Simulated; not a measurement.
**Two states of EuPt₂**

```
Eu Pt
1.0
     3.89671    3.89671    7.79342
     7.79342    3.89671    3.89671
     3.89671    7.79342    3.89671
Eu Pt
4 8
Direct
  0.00000 0.00000 0.00000
  0.50000 0.50000 0.50000
  0.12500 0.12500 0.12500
  0.62500 0.62500 0.62500
  0.31250 0.31250 0.31250
  0.81250 0.81250 0.81250
  0.06250 0.56250 0.06250
  0.56250 0.06250 0.56250
  0.06250 0.56250 0.56250
  0.56250 0.06250 0.06250
  0.06250 0.06250 0.56250
  0.56250 0.56250 0.06250
```

The numbers come from plane-wave PAW DFT: PBE, with U_eff = 5.12 eV on Eu f (atomic projectors), 420 eV, 4×4×4 Γ-centred k points, fermi-dirac occupations (width 0.1 eV). Nothing was relaxed.

State A: Eu1 up, Eu2 down, Eu3 up, Eu4 down (collinear spin). State B: Eu1 up, Eu2 up, Eu3 up, Eu4 up (collinear spin).

Q: Which state is lower, and how do they differ?

A: State B is lower by 6.5 meV an atom at zero smearing. So small a gap isn't resolved on this mesh where a state is a metal.

```tsv
state	free energy (meV/atom)	largest moment in a small sphere (μB)	net moment (μB/cell)	gap on mesh (eV)	pressure (GPa)	largest force (eV/Å)
A	6.2	6.89	0.00	metal	2.3	0.04
B	0.0	6.93	28.31	metal	2.2	0.02
```

Origin: a database entry at a rescaled volume. Caveats: the k mesh is coarse if the cell is a metal.

Of two timed runs behind this (inputs of 12 atoms), the shorter took 54 s of wall time and the longer 85 s, on 2 threads (processor not recorded). The program was a development build.
